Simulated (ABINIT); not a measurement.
HfSeS:

```xyz
3
Lattice="3.7020 0.0000 0.0000 -1.8510 3.2061 0.0000 0.0000 0.0000 6.2832" Properties=species:S:1:pos:R:3 pbc="T T T"
Hf    0.0000    0.0000    6.2085
Se    0.0000    2.1374    1.5236
S     1.8510    1.0687    4.8342
```

The cell comes from a database or a generator and needn't be the stable form of this composition.

Base run:

```yaml
Program: ABINIT 10.8.3 (patched build)
Functional: PBEsol
Potentials_or_basis: JTH PAW PBE v2.0
Cutoff: 544 eV
k_mesh: 8 × 8 × 5
Occupations: fermi-dirac, width 0.05 eV
Spin: no spin polarisation
```

Its results: band gap on the k mesh 0.74 eV, indirect (least direct gap 1.58 eV); pressure -1.6 GPa; largest force 0.072 eV/Å.

Question: The run is repeated on the same cell with these changes: functional from PBEsol to LDA; potentials or basis from JTH PAW PBE v2.0 to JTH PAW LDA v2.0. What comes out?

Answer: Band gap on the k mesh 0.68 eV, indirect (least direct gap 1.50 eV); pressure -4.1 GPa; largest force 0.273 eV/Å.

Caveats: spin-orbit coupling is left out, which moves the levels of the heavy elements; the PAW data sets were made with another functional, which shifts forces and pressure a little (some runs); this functional lacks dispersion, which binds the layers, so the pressure and a relaxed spacing across them are unreliable (some runs).

Wall time of the runs with 3 atoms in the input: LDA band structure, 2 min; PBEsol band structure, 2.1 min. They ran on one thread of Arm Neoverse V2. Launch command: `abinit run.abi > log 2>&1`. The times give a sense of scale, and aren't a controlled comparison. The hosts were shared with other jobs.
